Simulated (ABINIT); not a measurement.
# Cu: equation of state with LDA-Teter

Cu:

```xyz
1
Lattice="0.0000 1.8075 1.8075 1.8075 0.0000 1.8075 1.8075 1.8075 0.0000" Properties=species:S:1:pos:R:3 pbc="T T T"
Cu    0.0000    0.0000    0.0000
```

```yaml
Program: ABINIT 10.8.3 (patched build)
Task: equation of state
Functional: LDA-Teter
Potentials_or_basis: JTH PAW LDA v2.0
Cutoff: 544 eV
k_mesh: 13 × 13 × 13
Occupations: fermi-dirac, width 0.05 eV
Spin: no spin polarisation
Fine-grid_cutoff: 1088.46 eV
```

- Equilibrium volume: 10.91 Å³/atom (rough: see the caveat)
- Bulk modulus: 189 GPa (rough)

Energy against volume, from the lowest point:
| volume (Å³/atom) | energy (meV/atom) |
| --- | --- |
| 11.102 | 0.00 |
| 11.338 | 7.77 |
| 11.574 | 19.28 |
| 11.810 | 35.67 |
| 12.047 | 55.54 |
| 12.283 | 78.93 |
| 12.519 | 104.36 |

It took 75 s on 1 thread of Arm Neoverse V1 (shared host), peak memory 0.11 GiB.

Caveat: the cutoff is too short for stress, so the log's stress isn't used; pressures at fixed basis lie under the slope of the energies; the minimum lies near or beyond the end of the volumes run.
